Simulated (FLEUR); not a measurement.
# Si2Ni: equation of state with BLYP

Si2Ni:

```
Ni Si
1.0
     0.00000    2.70300    2.70300
     2.70300    0.00000    2.70300
     2.70300    2.70300    0.00000
Ni Si
1 2
Direct
  0.00000 0.00000 0.00000
  0.75000 0.75000 0.75000
  0.25000 0.25000 0.25000
```

```json
{
  "Program": "FLEUR MaX-R8.1 (later development tree)",
  "Task": "equation of state",
  "Functional": "BLYP",
  "Potentials or basis": "all-electron",
  "Basis": "FLAPW",
  "Kmax": "5.27 1/bohr",
  "k mesh": "9 × 9 × 9",
  "Occupations": "fermi-dirac, width 0.05 eV",
  "Spin": "collinear spin, program default start"
}
```

```
Equilibrium volume : 14.22 Å³/atom (rough: see the caveat)
Bulk modulus       : 119 GPa (rough)
```

Energy against volume, from the lowest point:
```
volume (Å³/atom)  energy (meV/atom)
          12.376             112.39
          12.639              78.82
          13.166              31.39
          13.692               5.81
          13.956               0.00
```

Caveat: the minimum lies near or beyond the end of the volumes run.
